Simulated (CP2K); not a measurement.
The system is CaTiF6.

```xyz
8
Lattice="5.7710 0.0000 0.0000 2.8855 4.9978 0.0000 2.8855 1.6659 4.7120" Properties=species:S:1:pos:R:3 pbc="T T T"
Ca    6.5405    3.6483    2.3053
Ti    8.6341    1.9135    4.3637
F     3.7220    3.7545    0.9694
F     4.0224    2.6882    3.9489
F     5.6873    1.2311    1.0251
F     7.7884    2.7580    3.3732
F     5.4540    4.8036    3.9332
F     7.2049    4.1919    1.2853
```

The cell isn't the ideal one: all atoms moved at random.

Base run:

| Property | Result |
| --- | --- |
| Program | CP2K 2026.2 |
| Functional | PBE |
| Potentials or basis | POTENTIAL_UZH Ca GTH-PBE-q10, Ti GTH-PBE-q12, F GTH-PBE-q7; DZVP-MOLOPT-PBE-GTH basis |
| Density cutoff | 10204 eV |
| k mesh | 5 × 5 × 5 |
| Occupations | fermi-dirac, width 0.05 eV |
| Spin | no spin polarisation |

Its results: band gap on the k mesh 2.65 eV, indirect (least direct gap 2.66 eV); pressure 54.3 GPa; largest force 48.833 eV/Å.

The run is repeated on the same cell with these changes: dispersion from none to D3(BJ)+ATM. What comes out?

Band gap on the k mesh 2.65 eV, indirect (least direct gap 2.66 eV); pressure 53.4 GPa; largest force 48.833 eV/Å.

Dispersion adds attraction, which lowers the pressure at fixed volume and, as a term added to the energy, leaves the levels alone.

Caveats: the pressure on the cell as given is tens of GPa; an odd mesh through Γ misses points on the zone boundary, where band edges often lie; the basis of atomic orbitals isn't converged, which shifts pressures, moduli and gaps; forces of over 1 eV/Å show positions far from the minimum, so gaps and moduli don't describe the material at rest.

Run times: of two timed runs behind this (inputs of 8 atoms), the shorter took 55 s of wall time and the longer 72 s, on 2 MPI ranks of Arm Neoverse V1. Among them: PBE single point, 55 s. Launch command: `OMP_NUM_THREADS=1 mpirun -n 2 cp2k.psmp -i catif6_scf.inp -o catif6_scf.out`. The hosts were shared with other jobs, which can slow a run.
